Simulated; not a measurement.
# ScF$_{3}$ (P6/mmm) at 2 levels of theory

One geometry, relaxed with PBE; plane waves with PAW potentials, scalar-relativistic. No spin polarisation. Gaps are the least over mesh and band path; pressure is positive in compression.

```cif
data_structure
_symmetry_space_group_name_H-M 'P6/mmm'
_symmetry_Int_Tables_number 191
_cell_length_a 7.8951
_cell_length_b 7.8951
_cell_length_c 4.0632
_cell_angle_alpha 90.000
_cell_angle_beta 90.000
_cell_angle_gamma 120.000
_cell_volume 219.34
loop_
_atom_site_label
_atom_site_type_symbol
_atom_site_symmetry_multiplicity
_atom_site_Wyckoff_symbol
_atom_site_fract_x
_atom_site_fract_y
_atom_site_fract_z
_atom_site_occupancy
Sc1 Sc 3 f 0.50000 0.00000 0.00000 1
F1 F 6 l 0.21405 0.42810 0.00000 1
F2 F 3 g 0.50000 0.00000 0.50000 1
```

```json
{"level": "PBE", "cutoff (eV)": "420", "k mesh": "6×6×6", "gap (eV)": "6.15", "pressure (GPa)": "0.0"}
```

Q: What comes out on the same cell with r2SCAN?

A:
```tsv
level	cutoff (eV)	k mesh	gap (eV)	pressure (GPa)
r2SCAN	500	6×6×6	6.85	-2.0
```

It was relaxed from a measured cell (COD).

Wall times with 12 atoms in the input, where recorded: PBE single point, 84 s; PBE cell relaxation, 96 s; r2SCAN single point, 2.5 min. They ran on one thread of AMD EPYC 7R43 (Zen 3). Each time covers all that its run computed. The hosts were shared, and the program was a development build.
